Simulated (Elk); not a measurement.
# La2O3 (P-3m1) in Elk: notebook

One crystal, La2O3, is run at these levels: PBEsol, LDA; tasks: band structure.

Program: Elk 11.2.3 (patched build). These are calculated values, not measurements. Logs are shortened: lines on timing, memory, paths and dates and some standing lists are left out, and cuts for length are marked.

### 1 The structure

The structure is trigonal, space group P-3m1 (No. 164). Conventional cell: a = 3.931 Å, b = 3.931 Å, c = 6.112 Å, α = 90.00°, β = 90.00°, γ = 120.00°. La (site symmetry 3m) is surrounded by 4 O at 2.36 to 2.44 Å. O (site symmetry -3m) is surrounded by 6 La at 2.72 Å. O (site symmetry 3m) has 4 La at 2.36 to 2.44 Å as nearest neighbours.

The cell is a database's computed one.

### 2 Band structure, PBEsol

elk.in reads:

```
tasks
  0
  21

xctype
  22

rgkmax
  8.0

gmaxvr
  14.0

lmaxapw
  10

lmaxo
  10

nrmtscf
  1.5

nempty
  8

epspot
  1e-06

epsengy
  1e-05

maxscl
  120

stype
  3

swidth
  0.001837466

tforce
  .true.

plot1d
  8 80
  0.0 0.0 0.0
  0.5 0.0 0.0
  0.3333333333 0.3333333333 0.0
  0.0 0.0 0.0
  0.0 0.0 0.5
  0.5 0.0 0.5
  0.3333333333 0.3333333333 0.5
  0.0 0.0 0.5

sppath
  './'

avec
  7.42809364616 0.00000000000 0.00000000000
  -3.71404682308 6.43291779930 0.00000000000
  0.00000000000 0.00000000000 11.54991823924

atoms
  2
  'La.in'
  2
  0.3333333333 0.6666666667 0.2462356800   0.000 0.000 0.000
  0.6666666667 0.3333333333 0.7537643200   0.000 0.000 0.000
  'O.in'
  3
  0.0000000000 0.0000000000 0.0000000000   0.000 0.000 0.000
  0.3333333333 0.6666666667 0.6458906500   0.000 0.000 0.000
  0.6666666667 0.3333333333 0.3541093500   0.000 0.000 0.000

ngridk
  8 8 5
```

La.in reads:

```
 'La'                                       : spsymb
 'lanthanum'                                : spname
  -57.0000                                  : spzn
   253209.2366                              : spmass
  0.264906E-06    2.5400    51.9000    700    : rminsp, rmt, rmaxsp, nrmt
  19                                        : nstsp
   1   0   1   2.00000  T                   : nsp, lsp, ksp, occsp, spcore
   2   0   1   2.00000  T
   2   1   1   2.00000  T
   2   1   2   4.00000  T
   3   0   1   2.00000  T
   3   1   1   2.00000  T
   3   1   2   4.00000  T
   3   2   2   4.00000  T
   3   2   3   6.00000  T
   4   0   1   2.00000  T
   4   1   1   2.00000  T
   4   1   2   4.00000  T
   4   2   2   4.00000  T
   4   2   3   6.00000  T
   5   0   1   2.00000  F
   5   1   1   2.00000  F
   5   1   2   4.00000  F
   5   2   2   1.00000  F
   6   0   1   2.00000  F
   1                                        : apword
    0.1500   0  F                           : apwe0, apwdm, apwve
   0                                        : nlx
  6    : nlorb
   0   2                                    : lorbl, lorbord
    0.1500   0  F                           : lorbe0, lorbdm, lorbve
    0.1500   1  F
   1   2                                    : lorbl, lorbord
    0.1500   0  F                           : lorbe0, lorbdm, lorbve
    0.1500   1  F
   2   2                                    : lorbl, lorbord
    0.1500   0  F                           : lorbe0, lorbdm, lorbve
    0.1500   1  F
   0   2                                    : lorbl, lorbord
    0.1500   0  F                           : lorbe0, lorbdm, lorbve
   -1.4321   0  T
   1   2                                    : lorbl, lorbord
    0.1500   0  F                           : lorbe0, lorbdm, lorbve
   -0.7953   0  T
   3   2
    0.5000   0  F
    0.5000   1  F
```

O.in reads:

```
 'O'                                        : spsymb
 'oxygen'                                   : spname
  -8.00000                                  : spzn
   29165.12205                              : spmass
  0.707107E-06    1.6300    30.4661    300    : rminsp, rmt, rmaxsp, nrmt
   4                                        : nstsp
   1   0   1   2.00000  T                   : nsp, lsp, ksp, occsp, spcore
   2   0   1   2.00000  F
   2   1   1   2.00000  F
   2   1   2   2.00000  F
   1                                        : apword
    0.1500   0  F                           : apwe0, apwdm, apwve
   0                                        : nlx
   3                                        : nlorb
   0   2                                    : lorbl, lorbord
    0.1500   0  F                           : lorbe0, lorbdm, lorbve
    0.1500   1  F
   1   2                                    : lorbl, lorbord
    0.1500   0  F                           : lorbe0, lorbdm, lorbve
    0.1500   1  F
   0   2                                    : lorbl, lorbord
    0.1500   0  F                           : lorbe0, lorbdm, lorbve
   -0.8727   0  T
```

Potentials or basis: APW+lo.

Run with:

```
OMP_NUM_THREADS=8 elk
```

INFO.OUT:

```text
┌─────────────────────────┐
│ Elk code version 11.2.3 │
└─────────────────────────┘

All units are atomic (Hartree, Bohr, etc.)

┌─────────────────────────────────────────────────┐
│ Ground-state run starting from atomic densities │
└─────────────────────────────────────────────────┘

Lattice vectors :
   7.428093646       0.000000000       0.000000000
  -3.714046823       6.432917799       0.000000000
   0.000000000       0.000000000       11.54991824

Reciprocal lattice vectors :
  0.8458678103      0.4883620080      -0.000000000
   0.000000000      0.9767240159       0.000000000
   0.000000000      -0.000000000      0.5440025788

Unit cell volume      :    551.9049410
Brillouin zone volume :   0.4494437267

Muffin-tin inner radius fraction :   0.1000000000E-01

Nuclei treated as point charges

Species : 1 (La)
 parameters loaded from : La.in
 name : lanthanum
 nuclear charge    :   -57.00000000
 electronic charge :    57.00000000
 atomic mass :    253209.2366
 muffin-tin radius :    2.540000000
 number of radial points in muffin-tin :   1049
 inner part over the whole radius :   0.9972680523E-02
 number on inner part of muffin-tin    :    756
 approximate nuclear radius :   0.9226798129E-04
 number of mesh points to nuclear radius :    399
 atomic positions (lattice), magnetic fields (Cartesian) :
  1 :   0.33333333  0.16666667  0.24623568    0.00000000  0.00000000  0.00000000
  2 :  -0.33333333 -0.16666667 -0.24623568    0.00000000  0.00000000  0.00000000

Species : 2 (O)
 parameters loaded from : O.in
 name : oxygen
 nuclear charge    :   -8.000000000
 electronic charge :    8.000000000
 atomic mass :    29165.12205
 muffin-tin radius :    1.630000000
 number of radial points in muffin-tin :    449
 inner part over the whole radius :   0.9678721730E-02
 number on inner part of muffin-tin    :    311
 approximate nuclear radius :   0.5115538663E-04
 number of mesh points to nuclear radius :    140
 atomic positions (lattice), magnetic fields (Cartesian) :
  1 :   0.00000000  0.50000000  0.00000000    0.00000000  0.00000000  0.00000000
  2 :   0.33333333  0.16666667 -0.35410935    0.00000000  0.00000000  0.00000000
  3 :  -0.33333333 -0.16666667  0.35410935    0.00000000  0.00000000  0.00000000

Total number of atoms per unit cell :    5
Total muffin-tin volume :    191.7057182
 ratio of muffin-tin to unit cell volume :   0.3473527848

Spin treatment :
 spin-unpolarised

Number of Bravais lattice symmetries :   24
Number of crystal symmetries         :   12
Crystal has inversion symmetry
Real symmetric eigensolver will be used

k-point grid :      8     8     5
k-point offset :    0.000000000       0.000000000       0.000000000
k-point set is reduced with full crystal symmetry group
Total number of k-points :       40

Muffin-tin radius times maximum |G+k| :    8.000000000
 using average radius
Maximum |G+k| for APW functions       :    4.012036108
Maximum (1/2)|G+k|²                   :    8.048216867
Maximum |G| for potential and density :    14.00000000
Constant for pseudocharge density :    9
 order of it for each species :   16  16
 order of it for pair densities of each species (exact exchange by exxq0 0: 20) :   16   8
Radial integration step length :    1

G-vector grid sizes :     35    35    54
Number of G-vectors :    25587

Maximum angular momentum used for
 APW functions            :   10
 outer part of muffin-tin :   10
 inner part of muffin-tin :    2

Total nuclear charge    :   -138.0000000
Total core charge       :    98.00000000
Total valence charge    :    40.00000000
Total excess charge     :    0.000000000
Total electronic charge :    138.0000000

Effective Wigner radius, rₛ :   0.9846884915

Number of empty states         :     40
Total number of valence states :     61
Total number of core states    :     98

Third-order local-orbitals added for an l without core states : T
Total number of local-orbitals :     78

Exchange-correlation functional :     22     0     0
 PBEsol, Phys. Rev. Lett. 100, 136406 (2008)
 gradient requirement :    1
 generalised gradient approximation (GGA)

Smearing type :    3
[... 16 lines left out ...]

Energies :
 Fermi                       :     0.61735107028047E-01
 sum of occupied eigenvalues :     -10604.165312352
 electron kinetic            :      18405.081465770
 core electron kinetic       :      18244.270939635
 Coulomb                     :     -35193.214699435
 Coulomb potential           :     -28430.338213693
 nuclear-nuclear             :     -1608.0814101014
 electron-nuclear            :     -38764.055561624
 Madelung                    :     -20978.045592588
 xc potential                :     -578.90856442929
 exchange                    :     -419.47024983645
 correlation                 :     -8.0375184727716
 electron entropic           :    -0.44722274475123E-11
 total energy                :     -17215.641001974
[... 9 lines left out ...]
Charges :
 core                        :    98.00000000
 valence                     :    40.00000000
 interstitial                :    7.335084540
 muffin-tins (core leakage)
  species : 1 (La)
   atom 1                    :    53.67493183     (  0.9346624959E-03)
   atom 2                    :    53.67493183     (  0.9346624959E-03)
  species : 2 (O)
   atom 1                    :    7.653440908     ( -0.8559294224E-06)
   atom 2                    :    7.830805443     ( -0.8555913822E-06)
   atom 3                    :    7.830805443     ( -0.8555913822E-06)
 total in muffin-tins        :    130.6649155
 total calculated charge     :    137.9981261
 total charge                :    138.0000000
 error                       :   0.1873921414E-02

┌─────────────────┐
│ Loop number : 2 │
└─────────────────┘

Energies :
 Fermi                       :     0.65617456577941E-01
 sum of occupied eigenvalues :     -10604.000631266
 electron kinetic            :      18404.895384742
 core electron kinetic       :      18244.122426175
 Coulomb                     :     -35193.192163743
 Coulomb potential           :     -28430.143918026
 nuclear-nuclear             :     -1608.0814101014
 electron-nuclear            :     -38764.197295047
 Madelung                    :     -20978.120204729
 xc potential                :     -578.75209798231
 exchange                    :     -419.44673855105
 correlation                 :     -8.0378351700664
 electron entropic           :    -0.44683974797389E-11
 total energy                :     -17215.781352722
[... 9 lines left out ...]
Charges :
 core                        :    98.00000000
 valence                     :    40.00000000
 interstitial                :    7.363789900
 muffin-tins (core leakage)
  species : 1 (La)
   atom 1                    :    53.68367410     (  0.9336831620E-03)
   atom 2                    :    53.68367410     (  0.9336831620E-03)
  species : 2 (O)
   atom 1                    :    7.638548879     ( -0.8558203621E-06)
   atom 2                    :    7.815156515     ( -0.8554580022E-06)
   atom 3                    :    7.815156515     ( -0.8554580022E-06)
 total in muffin-tins        :    130.6362101
 total calculated charge     :    137.9981281
 total charge                :    138.0000000
 error                       :   0.1871943558E-02

RMS change in Kohn-Sham potential (target) :   0.8026392740     (  0.1000000000E-05)
Absolute change in total energy (target)   :   0.1403507479     (  0.1000000000E-04)

[... 14 loops left out; their totals and residuals stand in TOTENERGY.OUT and RMSDVS.OUT ...]

┌──────────────────┐
│ Loop number : 17 │
└──────────────────┘

Energies :
 Fermi                       :     0.31932026168253
 sum of occupied eigenvalues :     -10579.178762864
 electron kinetic            :      18403.724028390
 core electron kinetic       :      18243.753007838
 Coulomb                     :     -35191.243473265
 Coulomb potential           :     -28421.919917636
 nuclear-nuclear             :     -1608.0814101014
 electron-nuclear            :     -38768.103761415
 Madelung                    :     -20980.283514447
 xc potential                :     -560.98287361857
 exchange                    :     -418.67011612574
 correlation                 :     -8.0520935872118
 electron entropic           :    -0.44013207165210E-11
 total energy                :     -17214.241654587
[... 9 lines left out ...]
Charges :
 core                        :    98.00000000
 valence                     :    40.00000000
 interstitial                :    8.324496457
 muffin-tins (core leakage)
  species : 1 (La)
   atom 1                    :    54.02899699     (  0.9194101639E-03)
   atom 2                    :    54.02899699     (  0.9194101639E-03)
  species : 2 (O)
   atom 1                    :    7.135160344     ( -0.8546443762E-06)
   atom 2                    :    7.241174606     ( -0.8534943530E-06)
   atom 3                    :    7.241174606     ( -0.8534943530E-06)
 total in muffin-tins        :    129.6755035
 total calculated charge     :    137.9981583
 total charge                :    138.0000000
 error                       :   0.1841734676E-02

RMS change in Kohn-Sham potential (target) :   0.2034281389E-06 (  0.1000000000E-05)
Absolute change in total energy (target)   :   0.8939321560E-05 (  0.1000000000E-04)

Convergence targets achieved

┌──────────────────┐
│ Loop number : 18 │
└──────────────────┘

Energies :
 Fermi                       :     0.31932040137505
 sum of occupied eigenvalues :     -10579.178751364
 electron kinetic            :      18403.724040303
 core electron kinetic       :      18243.753018273
 Coulomb                     :     -35191.243474965
 Coulomb potential           :     -28421.919923605
 nuclear-nuclear             :     -1608.0814101014
 electron-nuclear            :     -38768.103760306
 Madelung                    :     -20980.283513163
 xc potential                :     -560.98286806249
 exchange                    :     -418.67011623317
 correlation                 :     -8.0520935690298
 electron entropic           :    -0.44013264893706E-11
 total energy                :     -17214.241644464
[... 9 lines left out ...]
Charges :
 core                        :    98.00000000
 valence                     :    40.00000000
 interstitial                :    8.324496105
 muffin-tins (core leakage)
  species : 1 (La)
   atom 1                    :    54.02899703     (  0.9194102348E-03)
   atom 2                    :    54.02899703     (  0.9194102348E-03)
  species : 2 (O)
   atom 1                    :    7.135160769     ( -0.8546442403E-06)
   atom 2                    :    7.241174529     ( -0.8534947114E-06)
   atom 3                    :    7.241174529     ( -0.8534947114E-06)
 total in muffin-tins        :    129.6755039
 total calculated charge     :    137.9981583
 total charge                :    138.0000000
 error                       :   0.1841734819E-02

┌──────────────────────────────┐
│ Self-consistent loop stopped │
└──────────────────────────────┘

Warning : core states of species 1 leak from the muffin-tin :   0.9194102348E-03

Warning : forces by one radial function for each l from d on (see nxlo)

Wrote STATE.OUT

Warning : forces can be off the total's slope at a low rgkmax or by a GGA

Forces :
 species :    1 (La)
  atom :    1
   Hellmann-Feynman          :     0.00000000   -0.00000000   -0.50075845
   IBS                       :    -0.00000000    0.00000000    0.50214803
   total force               :    -0.00000000   -0.00000000    0.00138958
   total magnitude           :     0.00138958
  atom :    2
   Hellmann-Feynman          :    -0.00000000    0.00000000    0.50075845
   IBS                       :     0.00000000   -0.00000000   -0.50214803
   total force               :     0.00000000   -0.00000000   -0.00138958
   total magnitude           :     0.00138958
 species :    2 (O)
  atom :    1
   Hellmann-Feynman          :     0.00000000    0.00000000   -0.00000000
   IBS                       :    -0.00000000   -0.00000000    0.00000000
   total force               :    -0.00000000   -0.00000000    0.00000000
   total magnitude           :     0.00000000
  atom :    2
   Hellmann-Feynman          :     0.00000000    0.00000000    0.00071725
   IBS                       :    -0.00000000    0.00000000   -0.00070790
   total force               :     0.00000000    0.00000000    0.00000934
   total magnitude           :     0.00000934
  atom :    3
   Hellmann-Feynman          :    -0.00000000   -0.00000000   -0.00071725
   IBS                       :     0.00000000    0.00000000    0.00070790
   total force               :    -0.00000000   -0.00000000   -0.00000934
   total magnitude           :     0.00000934
```

Wall time 1.7 min (8 threads of Intel Xeon at 2.50GHz (Skylake/Cascade Lake), shared host); peak memory 0.68 GiB.

What came out:

```
Free energy             : -468423.3783 eV
Largest force           : 0.071 eV/Å
Band gap on the k mesh  : 3.81 eV, indirect (least direct gap 3.97 eV)
Band gap along the path : 3.78 eV, indirect (least direct gap 3.87 eV)
```

Forces on the atoms (eV/Å):
```
La   0.000  0.000  0.071
La   0.000  0.000 -0.071
O    0.000  0.000  0.000
O    0.000  0.000  0.000
O    0.000  0.000  0.000
```

Levels at the corners of the path, in eV from the valence-band top:
```csv
point,band 17,band 18,band 19,band 20,band 21,band 22,band 23,band 24
Γ,-1.70,-0.39,-0.39,-0.12,4.20,4.54,4.54,5.07
M,-0.73,-0.65,-0.41,-0.30,3.79,4.66,5.13,5.16
K,-0.84,-0.84,-0.81,-0.10,3.78,4.70,4.70,4.96
Γ,-1.70,-0.39,-0.39,-0.12,4.20,4.54,4.54,5.07
A,-1.03,-0.82,-0.29,-0.29,4.63,4.68,4.68,4.91
L,-0.96,-0.73,-0.37,0.00,4.35,4.56,5.02,5.16
H,-0.58,-0.28,-0.28,-0.21,4.18,4.80,4.89,4.89
A,-1.03,-0.82,-0.29,-0.29,4.63,4.68,4.68,4.91
```

Caveat: spin-orbit coupling is left out, which moves the levels of the heavy elements; forces at this basis size can be off by some per cent; some core charge leaks from the spheres.

### 3 Band structure, LDA

elk.in, as its differences from that of step 2:

```diff
@@ -5,3 +5,3 @@
 xctype
-  22
+  3
```

La.in is that of step 2.

O.in is that of step 2.

Potentials or basis: APW+lo.

Run with:

```
OMP_NUM_THREADS=8 elk
```

It took 99 s on 8 threads of Intel Xeon at 2.50GHz (Skylake/Cascade Lake), shared host; peak memory 0.7 GiB.

It converged, with:

```
Free energy             : -468236.7486 eV
Largest force           : 0.160 eV/Å
Band gap on the k mesh  : 3.77 eV, indirect (least direct gap 3.92 eV)
Band gap along the path : 3.73 eV, indirect (least direct gap 3.82 eV)
```

Forces on the atoms (eV/Å):
```
La   0.000  0.000  0.160
La   0.000  0.000 -0.160
O    0.000  0.000  0.000
O    0.000  0.000 -0.013
O    0.000  0.000  0.013
```

Levels at the corners of the path, in eV from the valence-band top:
```csv
point,band 16,band 17,band 18,band 19,band 20,band 21,band 22,band 23,band 24,band 25
Γ,-2.08,-1.70,-0.40,-0.40,-0.12,4.14,4.51,4.51,5.04,5.27
M,-0.76,-0.72,-0.64,-0.41,-0.30,3.75,4.60,5.07,5.11,5.17
K,-1.29,-0.84,-0.84,-0.81,-0.09,3.73,4.65,4.65,4.90,5.25
Γ,-2.08,-1.70,-0.40,-0.40,-0.12,4.14,4.51,4.51,5.04,5.27
A,-1.91,-1.03,-0.83,-0.30,-0.30,4.57,4.64,4.64,4.86,5.29
L,-0.99,-0.96,-0.73,-0.36,0.00,4.31,4.50,4.96,5.10,5.18
H,-1.39,-0.58,-0.28,-0.28,-0.21,4.13,4.76,4.83,4.83,5.12
A,-1.91,-1.03,-0.83,-0.30,-0.30,4.57,4.64,4.64,4.86,5.29
```

Caveat: spin-orbit coupling is left out, which moves the levels of the heavy elements; some core charge leaks from the spheres.
